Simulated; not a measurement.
# Relaxing vanadium (bcc)

Computed with DFT, PBE, plane waves (420 eV) with PAW, scalar-relativistic.

k-point mesh 15×15×15, Fermi-Dirac smearing 0.05 eV, starting moments 1.00 μB. Cell and atoms relax.

Starting structure:

```yaml
crystal:
  lattice:
    - [-1.512, 1.512, 1.512]
    - [1.512, -1.512, 1.512]
    - [1.512, 1.512, -1.512]
  atoms:
    - { symbol: V, position: [0.0, 0.0, 0.0], spin: 1.0 }
hamiltonian:
  xc: pbe
  pseudopotentials:
    kind: paw
    paw:
      V: "pseudopotentials/V.paw"
basis:
  ecutwfc: 420
  fft_grid_basis: typed
kpoints:
  mp_grid: { grid: [15, 15, 15], shift: [0, 0, 0] }
magnetization:
  spin_polarized: true
scf:
  occupations: { method: fermi_dirac, width: 0.05 }
relax:
  max_steps: 60
  f_tol: 0.01
  cell: {}
```

Problem. What cell does the relaxation end in?

Solution. Im-3m with a = 2.996 Å; 13.45 Å³ per atom against 13.83 at the start (-2.7 %).

Problem. How much energy does the relaxation gain?

Solution. 5.9 meV per atom.

Path of the relaxation (the plane waves are chosen anew near the end, which can shift the energy a little):

| step | E − E(final) (meV/atom) | V (Å³/atom) | P (GPa) | max force (eV/Å) |
| --- | --- | --- | --- | --- |
| 0 | 5.86 | 13.827 | -4.82 | 0.000 |
| 1 | -0.11 | 13.391 | 0.74 | 0.000 |
| 2 | -0.20 | 13.448 | -0.03 | 0.000 |
| 3 | 0.00 | 13.448 | -0.03 | 0.000 |

Problem. Which magnetic state does it end in?

Solution. non-magnetic.

Timing: a run of the PBE relaxation behind this took 4.5 s on 4 threads (processor not recorded). The program was a development build.
